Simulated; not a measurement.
## YB2 under strains and displacements

All numbers below come from DFT PBE, scalar-relativistic, plane waves, PAW.

Settings: cutoff 420 eV, Γ-centred mesh 12×12×10 on the computed 3-atom cell, Gaussian smearing of 0.10 eV; no spin polarisation.

Reference cell:

```xyz
3
Lattice="3.3042 0.0000 0.0000 -1.6521 2.8615 0.0000 0.0000 0.0000 3.8465" Properties=species:S:1:pos:R:3 pbc="T T T"
Y     0.0000    0.0000    0.0000
B     0.0000    1.9077    1.9233
B     1.6521    0.9538    1.9233
```

Each variant moves atoms of this cell by the vectors given, if any (Å), and then applies a symmetric strain (tensor components, Cartesian axes). The reference cell isn't relaxed at this level. Energies are per atom at zero smearing, counted from the lowest variant. Pressure is positive in compression.

1. strain (xx yy zz yz xz xy, %) 4.60 3.81 4.51 0.13 0.07 -0.17; moves: Y1 (0.004, 0.014, 0.024); B2 (-0.070, 0.008, -0.013); B3 (0.066, -0.022, -0.010)
2. strain (xx yy zz yz xz xy, %) 1.58 1.56 0.15 0.76 -1.00 0.38; moves: Y1 (-0.053, -0.062, 0.127); B2 (0.149, -0.007, -0.071); B3 (-0.096, 0.069, -0.056)
3. no strain; moves: Y1 (0.056, -0.001, -0.139)
4. strain (xx yy zz yz xz xy, %) 4.60 4.96 4.17 0.00 1.00 0.00; moves: Y1 (0.000, -0.211, 0.000); B2 (0.000, -0.140, 0.000); B3 (0.000, 0.351, 0.000)

| result | ΔE (meV/atom) | P (GPa) | largest force (eV/Å) |
| --- | --- | --- | --- |
| A | 0.0 | 0.90 | 1.25 |
| B | 79.9 | -15.80 | 0.63 |
| C | 326.0 | -8.77 | 2.47 |
| D | 146.8 | 0.75 | 2.78 |

**Question.** Which variant gave which result?

**Answer.** A is 3, B is 1, C is 4, D is 2.

Cost: 4 timed runs behind this (PBE single point; inputs of 3 atoms) took 22 to 47 s of wall time each, on one thread (processor not recorded). Launch command: `dft run input.yaml --threads 1 --pin off --max-ram 1331MiB --backend cpu --events-out ev --progress --plain --runs-dir out`. The program was a development build.
